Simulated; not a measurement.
# SiO2 (P3_221): relaxation of cell and atoms with PBE

Aim: the relaxation of cell and atoms of SiO2 with PBE.

Everything below comes from runs of the program. Logs are shortened: lines on timing, memory, paths and dates and some standing lists are left out, and cuts for length are marked.

### 1 The structure

It takes space group P3_221 (No. 154, trigonal). The conventional cell has a = 4.917 Å, b = 4.917 Å, c = 5.432 Å, α = 90.00°, β = 90.00°, γ = 120.00°. Si (site symmetry 2) has 4 O at 1.61 to 1.62 Å as nearest neighbours. Around O (site symmetry 1) lie 2 Si at 1.61 to 1.62 Å.

The cell comes from a database or a generator and needn't be the stable form of this composition.

### 2 Relaxation of cell and atoms, PBE, target pressure 10 GPa, at which the enthalpy is minimised

Contents of input.yaml:

```yaml
crystal:
  lattice:
    - [4.9165578074, 0.0, 0.0]
    - [-2.4582789037, 4.2578639604, 0.0]
    - [0.0, 0.0, 5.4316252501]
  atoms:
    - { symbol: Si, position: [0.46879823, 0.0, 0.6666666667] }
    - { symbol: Si, position: [0.53120177, 0.53120177, 0.0] }
    - { symbol: Si, position: [0.0, 0.46879823, 0.3333333333] }
    - { symbol: O, position: [0.73143979, 0.14453836, 0.4521804] }
    - { symbol: O, position: [0.85546164, 0.58690143, 0.1188470667] }
    - { symbol: O, position: [0.41309857, 0.26856021, 0.7855137333] }
    - { symbol: O, position: [0.26856021, 0.41309857, 0.2144862667] }
    - { symbol: O, position: [0.58690143, 0.85546164, 0.8811529333] }
    - { symbol: O, position: [0.14453836, 0.73143979, 0.5478196] }
hamiltonian:
  xc: pbe
  pseudopotentials: { kind: paw }
kpoints:
  mp_grid: { grid: [5, 5, 4] }
scf:
  occupations: { method: fermi_dirac, width: 0.05 }
output:
  forces: true
  stress: true
  eigenvalues: true
relax:
  f_tol: 0.01
  max_steps: 40
  cell: { stress_tol: 0.05, p_target: 10.0 }
```

Potentials or basis: built-in PAW.

Started as:

```sh
$ dft run input.yaml --threads 4 --pin off --max-ram 11264MiB --backend cpu --events-out ev --progress --plain --runs-dir out
```

The log of the run:

```text
Warning: RAYON_NUM_THREADS=4 ignored (pool sized by the plan → 4); use --threads N
Engine: dft, aarch64-unknown-linux-gnu
Pseudopotentials: kind: paw
Pseudopotential: Si, paw, valence charge 4, recommended cutoff 420 eV (normal), Si.paw
Pseudopotential: O, paw, valence charge 6, recommended cutoff 420 eV (normal), O.paw
Functional definition: PBE
  parameter kappa = 0.804
  parameter beta = 0.06672455060314922
  exchange = pbe_x(kappa = kappa, mu = beta*pi^2/3)
  correlation = pbe_c(beta = beta)
Crystal: 9 atoms, lattice volume = 113.706 Å³
Basis set: ecut = 420 eV, 2209 PW (Γ), exchange–correlation on 72×72×80 points (8 copies of the dense FFT grid, shifted against one another)
Bands: 33, of which v1, the nominal top of the filled ones, is band 24 counted from 1 (23 counted from 0)
Symmetry: 6 space group operations
Space group: P3221 (ITA 154), of the structure as read, at distance tolerance 4.8e-5 Å
k-points: 17 of 100 (time reversal used)
Non-local potential: Si, projectors of the file, l = 0: 2, l = 1: 2, l = 2: 2
Non-local potential: O, projectors of the file, l = 0: 2, l = 1: 2, l = 2: 1
PAW form: soft (Blöchl's): semilocal exchange-correlation on the pseudo side does not see the compensation charge
PAW one-centre angular grid: Si, 110 points (default); XC on 64 Gauss nodes
PAW one-centre angular grid: O, 110 points (default); XC on 64 Gauss nodes
Initial density: superposition of atomic densities (neutral atoms: chi_scale 0, normalization atom), corrected by the library's trained network
Initial wavefunctions: pseudopotential atomic-orbital guess
Functional: x = pbe(κ = 0.804, μ = 0.2195149727645171), c = pbe(β = 0.06672455060314922)
SCF iter   1: F=—  HF=-5322.149126 eV  |F-HF|=—  |Δ(HF+E_count)|=         —  Δρ=1.31e-3  dr2=1.00e-3  ethr=1.77e-3  ⟨swp⟩=6.8  Hψ=3035  notcnv=0  defer=13
preconditioner: auto → Resta (q_TF=auto, 2.363 Å⁻¹)  ε∞=3.0  [insulator: Δε(μ)=5.954 eV  Ē_g=16.962 eV  σ=0.050 eV  W_gap=1.00  n_scr=22 (ndim 8)  ℏωp=24.1 eV  f_vac=0.112  D(μ)=0.00/eV (n_scr^D=0)  ε∞_Penn≈3.0]
SCF iter   2: F=—  HF=-5322.151533 eV  |F-HF|=—  |Δ(HF+E_count)|=   2.41e-3  Δρ=5.72e-4  dr2=1.22e-4  ethr=2.09e-6  ⟨swp⟩=2.9  Hψ=1216  notcnv=0  defer=24
SCF iter   3: F=—  HF=-5322.152016 eV  |F-HF|=—  |Δ(HF+E_count)|=   4.82e-4  Δρ=2.11e-4  dr2=2.56e-5  ethr=2.55e-7  ⟨swp⟩=2.1  Hψ=805  notcnv=0  defer=24
SCF iter   4: F=—  HF=-5322.152080 eV  |F-HF|=—  |Δ(HF+E_count)|=   6.41e-5  Δρ=4.03e-5  dr2=1.28e-6  ethr=5.33e-8  ⟨swp⟩=2.1  Hψ=924  notcnv=0  defer=24
SCF iter   5: F=—  HF=-5322.152082 eV  |F-HF|=—  |Δ(HF+E_count)|=   2.32e-6  Δρ=1.14e-5  dr2=1.89e-7  ethr=2.66e-9  ⟨swp⟩=2.2  Hψ=802  notcnv=0  defer=24
SCF iter   6: F=-5322.152083 eV  HF=-5322.152083 eV  |F-HF|=1.30e-8  |Δ(HF+E_count)|=   4.52e-7  Δρ=2.32e-6  dr2=4.95e-9  ethr=2.08e-10  ⟨swp⟩=10.8  Hψ=2703  notcnv=0
SCF 1 converged in 6 iterations: F = -5322.152083 eV  dr2 = 4.95e-9
relax step   1: F+E_penalty+E_count = -5322.15208284 eV  Δ(F+E_penalty+E_count) = +0.000e0 eV  max|allowed force component| = 2.444e-1 eV/Å  Δτ_max = 0.0000 Å  P = +5.558 GPa  Ω = 113.706 Å³  (6 SCF iters, dr2 threshold 1.00e-7 eV, accepted)
Crystal: 9 atoms, lattice volume = 111.086 Å³
Basis set: ecut = 420 eV, 2173 PW (Γ), exchange–correlation on 72×72×80 points (8 copies of the dense FFT grid, shifted against one another)
Initial density: handed on by an earlier stage of this run
Initial wavefunctions: those handed on with the density
iter 1 solved again at ethr=4.69e-5 eV; its pass at ethr=3.10e-3 eV (dr2=2.25e-2 eV) is discarded
SCF iter   1: F=—  HF=-5322.096557 eV  |F-HF|=—  |Δ(HF+E_count)|=         —  Δρ=5.10e-3  dr2=2.22e-2  ethr=4.69e-5  ⟨swp⟩=2.2  Hψ=2921  notcnv=0
preconditioner: auto → Resta (q_TF=auto, 2.372 Å⁻¹)  ε∞=3.0  [insulator: Δε(μ)=6.095 eV  Ē_g=17.117 eV  σ=0.050 eV  W_gap=1.00  n_scr=22 (ndim 8)  ℏωp=24.4 eV  f_vac=0.094  D(μ)=0.00/eV (n_scr^D=0)  ε∞_Penn≈3.0]
[... 71 lines left out ...]
SCF iter   2: F=—  HF=-5321.690433 eV  |F-HF|=—  |Δ(HF+E_count)|=   3.88e-4  Δρ=8.27e-4  dr2=3.41e-4  ethr=3.72e-6  ⟨swp⟩=3.0  Hψ=952  notcnv=0
SCF iter   3: F=—  HF=-5321.690492 eV  |F-HF|=—  |Δ(HF+E_count)|=   5.92e-5  Δρ=2.43e-4  dr2=4.29e-5  ethr=7.10e-7  ⟨swp⟩=2.0  Hψ=883  notcnv=0
SCF iter   4: F=—  HF=-5321.690492 eV  |F-HF|=—  |Δ(HF+E_count)|=   3.64e-7  Δρ=4.68e-5  dr2=1.19e-6  ethr=8.94e-8  ⟨swp⟩=2.8  Hψ=1052  notcnv=0
SCF iter   5: F=-5321.690493 eV  HF=-5321.690493 eV  |F-HF|=5.22e-8  |Δ(HF+E_count)|=   1.27e-6  Δρ=6.33e-6  dr2=3.57e-8  ethr=1.76e-9  ⟨swp⟩=6.2  Hψ=2480  notcnv=0
SCF 8 converged in 5 iterations: F = -5321.690493 eV  dr2 = 3.57e-8
relax step   8: F+E_penalty+E_count = -5321.69049326 eV  Δ(F+E_penalty+E_count) = +3.852e-2 eV  max|allowed force component| = 2.254e-3 eV/Å  Δτ_max = 0.0089 Å  P = +9.991 GPa  Ω = 99.461 Å³  energy of the carried Pulay correction = +2.873e-3 eV  (5 SCF iters, dr2 threshold 8.44e-7 eV, accepted)
iter 1 solved again at ethr=2.13e-7 eV; its pass at ethr=3.10e-3 eV (dr2=1.02e-4 eV) is discarded
SCF iter   1: F=—  HF=-5321.687401 eV  |F-HF|=—  |Δ(HF+E_count)|=         —  Δρ=6.45e-5  dr2=6.17e-7  ethr=2.13e-7  ⟨swp⟩=3.1  Hψ=4511  notcnv=0
preconditioner: auto → Resta (q_TF=auto, 2.416 Å⁻¹)  ε∞=3.3  [insulator: Δε(μ)=6.256 eV  Ē_g=17.176 eV  σ=0.050 eV  W_gap=1.00  n_scr=22 (ndim 8)  ℏωp=25.8 eV  f_vac=0.039  D(μ)=0.00/eV (n_scr^D=0)  ε∞_Penn≈3.3]
SCF iter   2: F=—  HF=-5321.687497 eV  |F-HF|=—  |Δ(HF+E_count)|=   9.63e-5  Δρ=3.08e-5  dr2=1.67e-7  ethr=1.28e-9  ⟨swp⟩=2.0  Hψ=880  notcnv=0
SCF iter   3: F=—  HF=-5321.687497 eV  |F-HF|=—  |Δ(HF+E_count)|=   2.88e-7  Δρ=9.82e-6  dr2=1.56e-8  ethr=3.48e-10  ⟨swp⟩=2.3  Hψ=975  notcnv=0
SCF iter   4: F=—  HF=-5321.687497 eV  |F-HF|=—  |Δ(HF+E_count)|=   3.07e-8  Δρ=6.68e-7  dr2=5.39e-10  ethr=3.24e-11  ⟨swp⟩=2.1  Hψ=867  notcnv=0
SCF iter   5: F=-5321.687497 eV  HF=-5321.687497 eV  |F-HF|=1.82e-12  |Δ(HF+E_count)|=  6.96e-10  Δρ=2.21e-7  dr2=4.14e-11  ethr=1.00e-12  ⟨swp⟩=6.9  Hψ=2256  notcnv=0
SCF 9 converged in 5 iterations: F = -5321.687497 eV  dr2 = 4.14e-11
relax step   9: F+E_penalty+E_count = -5321.68749720 eV  Δ(F+E_penalty+E_count) = +2.996e-3 eV  max|allowed force component| = 2.223e-3 eV/Å  Δτ_max = 0.0000 Å  P = +9.953 GPa  Ω = 99.461 Å³  stress off target by 4.99e-2 GPa  SCF on the basis re-selected at this cell (its energy is not comparable with the rows above)  (5 SCF iters)
basis re-selected at this cell: Δ(F+E_penalty+E_count) = +2.996e-3 eV, ΔP = -0.037 GPa vs the last step (what re-selecting the basis moved, of the pressure what is left beyond the Pulay correction that the steps carried, after the strain that the cell walked since its last selection, with what the two solves' SCF thresholds leave and, on support functions, any second-order correction that the steps lacked; it is no measure of the basis error at this ecutwfc). This SCF's stress stands 4.99e-2 GPa from its target on what of the cell is left free (relax.cell.stress_tol is 5.00e-2 GPa) and its largest allowed force component is 2.22e-3 eV/Å (relax.f_tol is 1.00e-2 eV/Å): within both
SCF converged after 5 iterations
Free energy (F): -5321.687497 eV
Harris-Foulkes:  -5321.687497 eV  (|F-HF|=1.82e-12)
Internal energy: -5321.687497 eV  (E = F + TS)
E sigma→0 (E₀):  -5321.687497 eV
Fermi energy:    7.089635 eV
--- Per-component energies (eV) ---
  E_band       = -136.849735
  E_kinetic    = 1212.051200
  E_local      = -2607.681540  (includes V_loc(G=0)·N_el)
  E_nonlocal   = 361.605250
  E_hartree    = 920.551795
  E_xc         = -615.022473
  E_vxc        = -714.275611  (∫ρ·V_xc dr)
  E_paw        = -2493.635446  (= ΣΔE_a)
  E_vpaw       = -229.667752  (= ΣTr[D̂ρ^β])
  E_aug_tail   = 0.015434  (compensation charges beyond the density's cutoff)
  E_ewald      = -2099.571717
  E_smearing   = -0.000000  (= −TS)
  E_closure    = 0.000000  (closes the sum)
  Σ components = -5321.687497   (vs F -5321.687497, Δ=0.00e0)
--- Forces (eV/Å), atoms counted from 1 ---
  atom   1  Si     0.00213660     0.00000000     0.00000000
  atom   2  Si    -0.00106830    -0.00185035    -0.00000000
  atom   3  Si    -0.00106830     0.00185035    -0.00000000
  atom   4  O     -0.00182753    -0.00128031    -0.00202149
  atom   5  O      0.00202255    -0.00094254    -0.00202149
  atom   6  O     -0.00019501     0.00222285    -0.00202149
  atom   7  O      0.00202255     0.00094254     0.00202149
  atom   8  O     -0.00182753     0.00128031     0.00202149
  atom   9  O     -0.00019501    -0.00222285     0.00202149
  max |Σ_I F_I| component: 8.38e-17 eV/Å
--- Stress (GPa, compression-positive) ---
        9.950140       0.000000      -0.000000
        0.000000       9.950140       0.000000
       -0.000000       0.000000       9.959966
  P = ⅓ Tr σ = 9.9534 GPa (99.534 kbar)
--- Band table (eV; the first three rows and the last of 17) ---
  k-point 0: bands = ["-15.6713", "-13.9778", "-13.9778", "-13.3070", "-13.3070", "-13.1157", "-3.9010", "-3.9010", "-1.6039", "-1.3377", "-1.1262", "-1.1262", "0.7945", "0.7945", "1.3700", "1.4947", "2.4520", "2.4520", "2.5575", "2.8641", "2.8641", "2.8727", "3.7524", "3.7524", "10.1370", "13.1894", "13.1894", "14.6557", "14.6557", "15.4755", "15.8570", "15.8570", "15.8665"]
  k-point 1: bands = ["-15.5288", "-14.5639", "-13.5443", "-13.2890", "-13.2814", "-13.1478", "-4.5768", "-2.9789", "-1.7701", "-1.3487", "-1.3177", "-0.8507", "0.6239", "1.1081", "1.3132", "1.7765", "2.2055", "2.4059", "2.4069", "2.6998", "2.8128", "2.8518", "3.7422", "3.7462", "10.7991", "12.9409", "13.4879", "13.6759", "14.7592", "14.9987", "15.6619", "15.9614", "16.1931"]
  k-point 2: bands = ["-15.1301", "-15.1301", "-13.3857", "-13.2635", "-13.2223", "-13.2223", "-4.8172", "-2.1720", "-2.1720", "-1.4330", "-1.4330", "-0.6611", "1.0655", "1.0655", "1.1044", "1.8423", "1.8423", "2.4018", "2.4018", "2.4392", "2.7899", "3.3234", "3.3234", "3.7761", "12.2338", "12.2338", "13.4003", "13.5806", "13.5806", "15.2920", "15.5292", "16.1161", "16.1161"]
  k-point 16: bands = ["-14.8902", "-14.4047", "-14.1446", "-13.4774", "-13.4050", "-13.3581", "-3.7032", "-3.1434", "-2.3340", "-1.1308", "-0.9396", "-0.8952", "0.5260", "0.8382", "1.2809", "1.8289", "2.0190", "2.2288", "2.7325", "2.8763", "2.9204", "3.1301", "3.3315", "3.6324", "13.1574", "13.5951", "13.8066", "14.1568", "14.1716", "14.5948", "15.0567", "15.3689", "15.6919"]
--- Relaxed structure (7 steps of the walk, 7 accepted, 2 SCFs on fresh bases) ---
  F+E_penalty+E_count = -5321.68749720 eV   max|allowed force component| = 2.223e-3 eV/Å   (the final SCF, on the basis selected at the relaxed cell)
  cell:  # Å, volume = 99.4614 Å³
    - [4.670723292661422, -2.019673488099703e-33, -2.939341902331674e-17]
    - [-2.335361646330711, 4.04496502549249, 1.4696709511658366e-17]
    - [-3.2472726490310386e-17, -9.187604285699035e-33, 5.264481354200181]
  atoms:
    - { symbol: Si, position: [0.44875551251325624, -5.488803865005605e-19, 0.6666666666666667] }
    - { symbol: Si, position: [0.5512444874867438, 0.5512444874867438, -1.3619221815050441e-19] }
    - { symbol: Si, position: [2.3174659437530167e-18, 0.44875551251325624, 0.33333333333333337] }
    - { symbol: O, position: [0.6998817741952035, 0.09709501041503114, 0.42748615025131237] }
    - { symbol: O, position: [0.9029049895849688, 0.6027867637801722, 0.09415281691797896] }
    - { symbol: O, position: [0.3972132362198278, 0.3001182258047967, 0.7608194835846455] }
    - { symbol: O, position: [0.3001182258047967, 0.3972132362198278, 0.23918051641535432] }
    - { symbol: O, position: [0.6027867637801724, 0.9029049895849691, 0.9058471830820211] }
    - { symbol: O, position: [0.09709501041503116, 0.6998817741952035, 0.5725138497486876] }
```

Wall time 17 s (4 threads of Arm Neoverse V1, shared host); peak memory 0.41 GiB.

Results:

```yaml
Free_energy: -5321.6875 eV
Relaxed_volume: 11.05 Å³/atom
Relaxed_cell: a = 4.671 Å, b = 4.671 Å, c = 5.264 Å, α = 90.00°, β = 90.00°, γ = 120.00°
Space_group_after_relaxing_to_0.05_Å: P3_221 (No. 154)
Energy_change_on_relaxing_the_enthalpy_is_what_falls: +51.6 meV/atom
Ionic_steps: 9
Pressure_after_relaxing: 10.0 GPa
Largest_force_after_relaxing: 0.003 eV/Å
Band_gap_on_the_k_mesh: 6.26 eV, indirect (least direct gap 6.38 eV)
```

Forces on the atoms (eV/Å):
```
Si   0.002  0.000  0.000
Si  -0.001 -0.002  0.000
Si  -0.001  0.002  0.000
O   -0.002 -0.001 -0.002
O    0.002 -0.001 -0.002
O    0.000  0.002 -0.002
O    0.002  0.001  0.002
O   -0.002  0.001  0.002
O    0.000 -0.002  0.002
```

Step by step:
```csv
step,energy change (eV),largest force (eV/Å),volume (Å³)
1,0.0000,0.2841,113.71
2,0.0613,0.3786,111.09
3,0.3092,0.4260,103.36
4,0.4890,0.3025,99.04
5,0.3953,0.0493,100.18
6,0.3970,0.0098,100.15
7,0.4231,0.0095,100.15
8,0.4616,0.0030,99.46
9,0.4646,0.0030,99.46
```

Final structure:
```yaml
crystal:
  lattice:
    - [4.67072, 0.00000, 0.00000]
    - [-2.33536, 4.04497, 0.00000]
    - [0.00000, 0.00000, 5.26448]
  atoms:
    - { symbol: Si, position: [0.44876, 0.00000, 0.66667] }
    - { symbol: Si, position: [0.55124, 0.55124, 0.00000] }
    - { symbol: Si, position: [0.00000, 0.44876, 0.33333] }
    - { symbol: O, position: [0.69988, 0.09710, 0.42749] }
    - { symbol: O, position: [0.90290, 0.60279, 0.09415] }
    - { symbol: O, position: [0.39721, 0.30012, 0.76082] }
    - { symbol: O, position: [0.30012, 0.39721, 0.23918] }
    - { symbol: O, position: [0.60279, 0.90290, 0.90585] }
    - { symbol: O, position: [0.09710, 0.69988, 0.57251] }
```

Levels at points of the mesh, in eV from the valence-band top:
| k point | band 21 | band 22 | band 23 | band 24 | band 25 | band 26 | band 27 | band 28 |
| --- | --- | --- | --- | --- | --- | --- | --- | --- |
| (0.00, 0.00, 0.00) | -1.02 | -1.01 | -0.13 | -0.13 | 6.26 | 9.31 | 9.31 | 10.77 |
| (0.00, 0.00, -0.50) | -1.09 | -0.56 | -0.56 | -0.11 | 8.35 | 8.35 | 9.52 | 9.70 |

Caveat: odd divisions of the mesh miss points on the zone boundary, where band edges often lie, so the gap on the mesh can be too wide; the plane-wave basis is chosen anew once the cell has moved, so the energies of steps on either side of that aren't comparable; the pressure holds a Pulay correction of +0.7 GPa for the finite cutoff. A k mesh can miss the band edges.
